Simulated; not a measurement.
# ZrB: the cost of one run

Method: DFT PBEsol, scalar-relativistic, plane waves, PAW.

2 further runs of the same task are left out: 2 set aside as unsound or not needed.

## 1. Starting point

Symmetry: Fm-3m, No. 225, cubic system. The conventional cell has a = 4.862 Å, b = 4.862 Å, c = 4.862 Å, α = 90.00°, β = 90.00°, γ = 90.00°. Around Zr (site symmetry m-3m) lie 6 B at 2.43 Å. B (site symmetry m-3m) has 6 Zr at 2.43 Å in its first shell of neighbours.

Structure file:

```cif
data_structure
_symmetry_space_group_name_H-M 'P 1'
_symmetry_Int_Tables_number 1
_cell_length_a 3.4381
_cell_length_b 3.4381
_cell_length_c 3.4381
_cell_angle_alpha 60.000
_cell_angle_beta 60.000
_cell_angle_gamma 60.000
_cell_volume 28.74
loop_
_atom_site_label
_atom_site_type_symbol
_atom_site_fract_x
_atom_site_fract_y
_atom_site_fract_z
_atom_site_occupancy
Zr1 Zr 0.00000 0.00000 0.00000 1
B1 B 0.50000 0.50000 0.50000 1
```

This cell was relaxed beforehand with the same method: volume 14.37 Å³/atom, gap on the mesh none (metal).

## 2. Bands, states and charges

The input, input.yaml:

```yaml
crystal:
  lattice:
    - [0.0, 2.4311025527, 2.4311025527]
    - [2.4311025527, 0.0, 2.4311025527]
    - [2.4311025527, 2.4311025527, 0.0]
  atoms:
    - { symbol: Zr, position: [0.0, 0.0, 0.0] }
    - { symbol: B, position: [0.5, 0.5, 0.5] }
basis:
  ecutwfc: 420
kpoints:
  mp_grid: { grid: [14, 14, 14] }
  band_path:
    path:
      - [[0.0, 0.0, 0.0], [0.5, 0.0, 0.5], [0.625, 0.25, 0.625]]
      - [[0.375, 0.375, 0.75], [0.0, 0.0, 0.0], [0.5, 0.5, 0.5], [0.5, 0.25, 0.75], [0.5, 0.0, 0.5]]
    npoints: 14
hamiltonian:
  xc: pbesol
scf:
  occupations: { method: gaussian, width: 0.1 }
  n_extra_bands: 6
output:
  forces: true
  stress: true
  eigenvalues: true
  populations: true
  dos: { projected: true, de: 0.02, nscf_kmesh: { grid: [21, 21, 21] } }
  bader: true
  write_density: true
  write_potential: true
  elf: true
  volumetric_format: npy
```

Started as:

```
$ dft run input.yaml --threads 1 --pin off --max-ram 2560MiB --backend cpu --events-out ev --progress --plain --runs-dir out
```

**Question.** How long does this run take on 1 thread of Arm Neoverse V2, shared host, and how much memory does it need?

About 14 s, with a peak of 0.32 GiB.
